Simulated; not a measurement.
Input, command and steps of a relaxation.

```yaml
crystal:
  lattice:
    - [-2.166, 2.166, 3.32]
    - [2.166, -2.166, 3.32]
    - [2.166, 2.166, -3.32]
  atoms:
    - { symbol: B, position: [0.75, 0.25, 0.5] }
    - { symbol: P, position: [0.0, 0.0, 0.0] }
    - { symbol: O, position: [0.391, 0.269, 0.398] }
    - { symbol: O, position: [0.731, 0.129, 0.122] }
    - { symbol: O, position: [0.871, 0.993, 0.602] }
    - { symbol: O, position: [0.007, 0.609, 0.878] }
basis:
  ecutwfc: 420
kpoints:
  mp_grid: { grid: [8, 8, 8] }
hamiltonian:
  xc: pbe
scf:
  occupations: { method: gaussian, width: 0.02 }
output:
  forces: true
  stress: true
  eigenvalues: true
relax:
  adjacent_minimum: "off"
  f_tol: 0.01
  max_steps: 40
```

```bash
dft run input.yaml --threads 1 --pin off --max-ram 2560MiB --backend cpu --events-out ev --progress --plain --runs-dir out
```

Computed with DFT PBE, scalar-relativistic, plane waves, PAW.

Of 6 frames 5 are shown, positions in Å and forces in eV/Å; the SCF threshold varies from step to step.

```xyz
6
Lattice="-2.1660 2.1660 3.3200 2.1660 -2.1660 3.3200 2.1660 2.1660 -3.3200" Properties=species:S:1:pos:R:3:forces:R:3 pbc="T T T" step=1 free_energy_over_end_meV_per_atom=14.57
B     0.0000    2.1660    1.6600    0.0000    0.0000    0.0000
P     0.0000    0.0000    0.0000    0.0000    0.0000    0.0000
O     0.5978    1.1263    0.8698    0.4890   -0.8017   -0.9446
O    -1.0397    1.5682    2.4502   -0.8017   -0.4890    0.9446
O     1.5682    1.0397    4.1898   -0.4890    0.8017   -0.9446
O     3.2057    0.5978   -0.8698    0.8017    0.4890    0.9446
6
Lattice="-2.1660 2.1660 3.3200 2.1660 -2.1660 3.3200 2.1660 2.1660 -3.3200" Properties=species:S:1:pos:R:3:forces:R:3 pbc="T T T" step=2 free_energy_over_end_meV_per_atom=5.43
B     0.0000    2.1660    1.6600    0.0000    0.0000    0.0000
P     0.0000    0.0000    0.0000    0.0000    0.0000    0.0000
O     0.6096    1.1206    0.8617    0.3381   -0.2754   -0.4802
O    -1.0454    1.5564    2.4583   -0.2754   -0.3381    0.4802
O     1.5564    1.0454    4.1817   -0.3381    0.2754   -0.4802
O     3.2114    0.6096   -0.8617    0.2754    0.3381    0.4802
6
Lattice="-2.1660 2.1660 3.3200 2.1660 -2.1660 3.3200 2.1660 2.1660 -3.3200" Properties=species:S:1:pos:R:3:forces:R:3 pbc="T T T" step=3 free_energy_over_end_meV_per_atom=0.84
B     0.0000    2.1660    1.6600    0.0000    0.0000    0.0000
P     0.0000    0.0000    0.0000    0.0000    0.0000    0.0000
O     0.6265    1.1176    0.8498    0.1311    0.1853    0.0043
O    -1.0484    1.5395    2.4702    0.1853   -0.1311   -0.0043
O     1.5395    1.0484    4.1698   -0.1311   -0.1853    0.0043
O     3.2144    0.6265   -0.8498   -0.1853    0.1311   -0.0043
6
Lattice="-2.1660 2.1660 3.3200 2.1660 -2.1660 3.3200 2.1660 2.1660 -3.3200" Properties=species:S:1:pos:R:3:forces:R:3 pbc="T T T" step=4 free_energy_over_end_meV_per_atom=0.27
B     0.0000    2.1660    1.6600    0.0000    0.0000    0.0000
P     0.0000    0.0000    0.0000    0.0000    0.0000    0.0000
O     0.6407    1.1266    0.8448   -0.0834   -0.1259   -0.1051
O    -1.0394    1.5253    2.4752   -0.1259    0.0834    0.1051
O     1.5253    1.0394    4.1648    0.0834    0.1259   -0.1051
O     3.2054    0.6407   -0.8448    0.1259   -0.0834    0.1051
6
Lattice="-2.1660 2.1660 3.3200 2.1660 -2.1660 3.3200 2.1660 2.1660 -3.3200" Properties=species:S:1:pos:R:3:forces:R:3 pbc="T T T" step=6 free_energy_over_end_meV_per_atom=0.00
B     0.0000    2.1660    1.6600    0.0000    0.0000    0.0000
P     0.0000    0.0000    0.0000    0.0000    0.0000    0.0000
O     0.6356    1.1247    0.8436   -0.0047    0.0027   -0.0060
O    -1.0413    1.5304    2.4764    0.0027    0.0047    0.0060
O     1.5304    1.0413    4.1636    0.0047   -0.0027   -0.0060
O     3.2073    0.6356   -0.8436   -0.0027   -0.0047    0.0060
```

Time: 79 s on 1 thread of Arm Neoverse V1 (shared host), peak memory 0.4 GiB.